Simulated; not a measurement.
# Al2O3: random displacements

Method: DFT PBE, scalar-relativistic, plane waves, PAW. Settings: plane waves to 420 eV, k-mesh 6×4×8 (Γ-centred), Gaussian smearing 0.05 eV. No spin polarisation. Energies are free energies at this smearing, counted from the undisturbed cell; pressure is positive in compression.

The starting cell (relaxed at this level; this form isn't the usual structure):

```
CELL_PARAMETERS angstrom
4.71218 0.00000 0.00000
0.00000 9.70354 0.00000
0.00000 0.00000 3.02571
ATOMIC_POSITIONS crystal
Al 0.43174 0.32956 0.50000
Al 0.56826 0.67044 0.50000
Al 0.93174 0.17044 0.00000
Al 0.06826 0.82956 0.00000
O 0.75455 0.22696 0.50000
O 0.00000 0.00000 0.00000
O 0.74545 0.72696 0.00000
O 0.25455 0.27304 0.00000
O 0.24545 0.77304 0.50000
O 0.50000 0.50000 0.50000
```

The atoms are displaced (Å, in the unstrained cell):

```tsv
atom	ux	uy	uz
Al1	-0.080	0.039	0.059
Al2	0.040	0.279	0.109
Al3	0.009	-0.069	0.065
Al4	-0.066	-0.213	-0.275
O5	-0.054	0.057	0.028
O6	0.027	0.107	0.247
O7	0.084	0.154	-0.170
O8	0.057	-0.185	-0.033
O9	-0.051	-0.245	-0.173
O10	0.032	0.077	0.144
```

Strain (Voigt, engineering shear): (-0.0177, -0.0480, -0.0110, 0.1195, 0.0470, -0.0177).

Problem. What are the energy change, the stress and the forces?

Solution. ΔE = 609.6 meV/atom; stress (xx, yy, zz, yz, xz, xy; compression positive) (38.19, 22.10, 8.23, -5.34, -2.52, 6.03) GPa; gap on the mesh 2.16 eV.
| atom | Fx (eV/Å) | Fy | Fz |
| --- | --- | --- | --- |
| Al1 | 2.21 | 0.03 | -4.00 |
| Al2 | -1.30 | -6.42 | -3.93 |
| Al3 | -4.86 | 12.41 | -0.58 |
| Al4 | 11.71 | 9.74 | 1.61 |
| O5 | 1.30 | -0.74 | -0.23 |
| O6 | 3.02 | -16.73 | 0.07 |
| O7 | -10.46 | -3.61 | 3.71 |
| O8 | -0.88 | 0.90 | 4.10 |
| O9 | -1.44 | 1.82 | -0.82 |
| O10 | 0.70 | 2.60 | 0.07 |

Cost: 1 run of about 1.5 core-minutes, on Intel Xeon Processor @ 2.50GHz (Skylake/Cascade Lake) (shared hosts).